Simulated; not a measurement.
Input and command of a calculation (plane waves; scalar-relativistic PAW potentials unless the input names others):

```yaml
crystal:
  lattice:
    - [2.5889563649, -2.6499441876, 0.0]
    - [2.5889563649, 2.6499441876, 0.0]
    - [0.0, 0.0, 4.3958356979]
  atoms:
    - { symbol: H, position: [0.9640410387, 0.0359589613, 0.0742062351] }
    - { symbol: H, position: [0.4640410387, 0.5359589613, 0.4257937649] }
    - { symbol: H, position: [0.5359589613, 0.4640410387, 0.5742062351] }
    - { symbol: H, position: [0.0359589613, 0.9640410387, 0.9257937649] }
basis:
  ecutwfc: 420
kpoints:
  mp_grid: { grid: [6, 6, 6] }
hamiltonian:
  xc: pbe
scf:
  OCCUPATIONS: { method: gaussian, width: 0.02 }
  max_iter: 50
output:
  forces: true
  eigenvalues: true
  stress: true
```

```bash
dft run input.yaml --threads 1 --pin off --max-ram 1331MiB --backend cpu --events-out ev --progress --plain --runs-dir out
```

Question: Will this input run?

Answer: The program refuses it, because of a misspelt key (the key scf.occupations typed as OCCUPATIONS). With the key spelt rightly it is accepted.

Abridged log:
```
Error: YAML parse error: error: line 18 column 3: unknown field `OCCUPATIONS`, expected one of max_iter, algorithm, n_extra_bands, self_checks, convergence, lower_state_search, omitted_lower_state_checks, lower_solution_reach, mixing, occupations, eigensolver, initial_density, exx
  --> <input>:18:3
   |
16 |   xc: pbe
17 | scf:
18 |   OCCUPATIONS: { method: gaussian, width: 0.02 }
   |   ^ unknown field `OCCUPATIONS`, expected one of max_iter, algorithm, n_extra_bands, self_checks, convergence, lower_state_search, omitted_lower_state_checks, lower_solution_reach, mixing, occupations, eigensolver, initial_density, exx
19 |   max_iter: 50
20 | output:
   |
```